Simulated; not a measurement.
**How CuI (P6_3mc) stiffens under pressure**

```
CELL_PARAMETERS angstrom
4.18770 0.00000 0.00000
-2.09385 3.62665 0.00000
0.00000 0.00000 6.89529
ATOMIC_POSITIONS crystal
Cu 0.33333 0.66667 0.00621
Cu 0.66667 0.33333 0.50621
I 0.33333 0.66667 0.37879
I 0.66667 0.33333 0.87879
```

This is the zero-pressure cell. At each pressure cell and atoms are relaxed in this structure, and the constants are slopes of the stress at strains of ±0.005 with relaxed ions (the coefficients that govern stability under load). Level: PBEsol, PAW on the program's default frozen-core files (fitted under PBE), scalar-relativistic; k mesh 6×6×4, strains of ±0.005, fixed occupations, cutoff 420 eV. P is the pressure of the relaxed cell, less that of this one.

```
P (GPa)    V/V₀  C11 (GPa)  C12 (GPa)  C13 (GPa)  C33 (GPa)  C44 (GPa)
   0.00  1.0000       72.1       40.1       32.6       88.1       13.8
   0.99  0.9810       76.7       45.2       37.6       93.9       13.6
   1.99  0.9638       81.1       50.4       42.6       99.7       13.3
   3.99  0.9341       89.7       60.3       52.6      110.6       12.6
   6.99       ?          ?          ?          ?          ?          ?
   9.98  0.8681      111.8       89.1       81.7      140.2        9.9
```

Question: Does the bulk modulus from the constants agree with the pressure-volume curve?

Answer: A third-order Birch-Murnaghan fit to the volumes shown (F against f, f = [(V₀/V)^(2/3) − 1]/2) gives B₀ = 49.1 GPa and B′ = 5.1. Its −V dP/dV stands beside the Reuss value 1/ΣS_ij (i, j ≤ 3):

| P (GPa) | from P(V) | from the constants |
| --- | --- | --- |
| 0.00 | 49.1 | 49.1 |
| 0.99 | 54.1 | 54.1 |
| 1.99 | 59.0 | 59.1 |
| 3.99 | 68.7 | 68.8 |
| 9.98 | 96.3 | 95.9 |

Question: What are the pressure derivatives at zero pressure?

Answer: Slopes at V₀ of quadratic fits in −ln(V/V₀) through the first four rows shown, divided by B₀: dC11/dP = 4.7, dC12/dP = 5.2, dC13/dP = 5.0, dC33/dP = 6.0, dC44/dP = -0.2. The mean slopes up to 2.0 GPa are 4.6, 5.2, 5.0, 5.8, -0.3; curvature and scatter of the constants part the two.

Question: Fill the row at 6.99 GPa.

Answer: Cubic fits in −ln(V/V₀) through all rows shown give C11 = 101.4, C12 = 74.9, C13 = 67.4, C33 = 126.0, C44 = 11.4 GPa. Computed: V/V₀ = 0.8977, C11 (GPa) = 101.5, C12 (GPa) = 74.8, C13 (GPa) = 67.3, C33 (GPa) = 125.8, C44 (GPa) = 11.4.

Question: Does a shear stiffness soften?

Answer: C44 goes from 13.8 to 9.9 GPa; (C11 − C12)/2 goes from 16.0 to 11.3 GPa. C44 and (C11 − C12)/2 soften under pressure, though the lattice stays mechanically stable over this range.

Known limits: no other phase was computed; many crystals of this kind change structure within this range, and rows or crossings beyond such a change describe a metastable lattice; frozen-core PAW files fitted under PBE, their cores solved anew for the functional of the run; constants at zero field, no piezoelectric stiffening; phonons weren't checked at these pressures.

Wall-clock times with 4 atoms in the input: PBEsol relaxation (6 runs), 22 to 94 s each; PBEsol elastic-constant run (6 runs), 4.7 to 5 min each. They ran on one thread of Intel Xeon Platinum 8488C (Sapphire Rapids). Launch command: `dft run input.yaml --threads 1 --pin off --max-ram 3072MiB --backend cpu --events-out ev --progress --plain --runs-dir out`. This isn't a like-for-like benchmark. The hosts were shared, and the program was a development build.
